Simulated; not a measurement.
Crystal: TaSb2.

```
Ta Sb
1.0
     5.13767   -1.84888    0.00000
     5.13767    1.84888    0.00000
    -4.24569    0.00000    7.19933
Ta Sb
2 4
Direct
  0.15114 0.15114 0.18899
  0.84886 0.84886 0.81101
  0.59538 0.59538 0.88969
  0.40462 0.40462 0.11031
  0.85172 0.85172 0.46470
  0.14828 0.14828 0.53530
```

The cell is a database's computed one.

| Item | Value |
| --- | --- |
| Program | unnamed code |
| Task | relaxation of cell and atoms |
| Functional | PBEsol |
| Potentials or basis | built-in PAW |
| Cutoff | 420 eV (not typed: the program's choice for these potentials) |
| k mesh | 8 × 8 × 4 |
| Occupations | fermi-dirac, width 0.05 eV |
| Spin | no spin polarisation |
| Hubbard terms | Ta d U = 2 eV |

At the start: volume 22.80 Å³/atom.

Q: How do energy, volume and symmetry change on relaxing?

A: It ends after 4 steps and the volume is 22.23 Å³/atom (-2.5 %); space group C2/m (No. 12, to 0.05 Å).

The path:
```csv
step,energy change (eV),largest force (eV/Å),volume (Å³)
1,0.0000,0.1067,136.77
2,-0.0321,0.0158,133.71
3,-0.0325,0.0030,133.39
4,-0.0315,0.0031,133.39
```

Final structure:
```cif
data_structure
_symmetry_space_group_name_H-M 'P 1'
_symmetry_Int_Tables_number 1
_cell_length_a 5.4355
_cell_length_b 5.4355
_cell_length_c 8.2901
_cell_angle_alpha 118.628
_cell_angle_beta 118.628
_cell_angle_gamma 39.238
_cell_volume 133.39
loop_
_atom_site_label
_atom_site_type_symbol
_atom_site_fract_x
_atom_site_fract_y
_atom_site_fract_z
_atom_site_occupancy
Ta1 Ta 0.15028 0.15028 0.18778 1
Ta2 Ta 0.84972 0.84972 0.81222 1
Sb1 Sb 0.59489 0.59489 0.88623 1
Sb2 Sb 0.40511 0.40511 0.11377 1
Sb3 Sb 0.85185 0.85185 0.46525 1
Sb4 Sb 0.14815 0.14815 0.53475 1
```

Caveat: the plane-wave basis is chosen anew once the cell has moved, so the energies of steps on either side of that aren't comparable; U without spin polarisation on a metal has little footing; the PAW data sets come from PBE, with cores solved anew for the run's functional, which leaves a small shift of forces and pressure; the U is typed as a test and isn't derived for this compound.

Timing: a run of the PBEsol+U cell relaxation behind this (6 atoms in its input) took 3.6 min of wall time on one thread of Intel Xeon at 2.3 GHz, with a peak memory of 1.1 GiB. Command: `dft run input.yaml --threads 1 --pin off --max-ram 3584MiB --backend cpu --events-out ev --progress --plain --runs-dir out`. The host was shared, so the time is rough. The program was a development build.
